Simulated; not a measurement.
A series in volume scale on ZrSeS

Results calculated with an electronic-structure code, not measured. Free energy against uniform scaling of the volume at fixed shape and fractions; periodic cell, basis, potentials, k mesh and filling as listed.

The cell before it is scaled or strained (space group P3m1, No. 156):
```
CELL_PARAMETERS angstrom
3.75000 0.00000 0.00000
-1.87500 3.24760 0.00000
0.00000 0.00000 6.23480
ATOMIC_POSITIONS crystal
Zr 0.66667 0.33333 0.01251
Se 0.33333 0.66667 0.75338
S 0.00000 0.00000 0.23411
```

Settings of every row: functional PBE; dispersion none; potentials PAW; wave cutoff 500 eV; density cutoff 2000 eV; k mesh 5x5x3; k shift 0x0x0; occupations fixed; smearing width 0 eV; spin none.

Limits: a layered crystal: even scaling strains the bonds within the layers, so this curve is stiffer than the crystal under pressure; the cell comes from a prototype or a list of computed structures and needn't be the stable phase.

```
row  volume scale  V (Å³/atom)  energy above lowest point (meV/atom)
  1          0.92       23.285                                  56.5
  2        0.9467       23.961                                     ?
  3        0.9733       24.634                                   7.7
  4             1        25.31                                     0
  5        1.0267       25.986                                   1.6
  6        1.0533       26.659                                  11.3
  7          1.08       27.335                                  28.1
```

Question: what energy above lowest point should row 2 give?

Worked fit of energy above lowest point. Take u = (V_r/V)^(2/3) − 1 with V_r = 25.648 Å³ an atom, which is twice the finite (Eulerian) strain; such expansions in the strain, on which the Birch-Murnaghan equation of state is built, carry the rest volume and the bulk modulus. The shown rows have u = 0.06656, 0.02726, 0.00888, -0.00869, -0.02544, -0.04158. Least squares give energy above lowest point = −0.28 − 94.5 × u + 14180 × u² + 858 × u³ meV/atom; a parabola predicts inner rows, each left out in turn, worse (root mean square 0.041 against 0.017 meV/atom). All shown rows lie on it to the printed digit. Its lowest point lies at u = 0.0033, or V = 25.52 Å³ an atom, and the curvature there gives the bulk modulus at fixed shape and fractions, B = (4/9)(1 + u)² E″(u)/V = 79.7 GPa. Letting shape and atoms relax would as a rule lower it, by much in layered, chain or molecular crystals. The withheld row has u = 0.0464, so the fit gives −0.28 − 94.5 × (0.0464) + 14180 × (0.0464)² + 858 × (0.0464)³ = 25.9 meV/atom.

The calculation gave 26 meV/atom. The fit lies 0.1 meV/atom (0.18 % of the column's range) below it, one unit of the last digit.

Cost: 7 timed runs behind this (inputs of 3 atoms) needed 1.6 to 2.2 s of wall time each (median 1.9 s), on one thread (processor not recorded). The program was a development build.
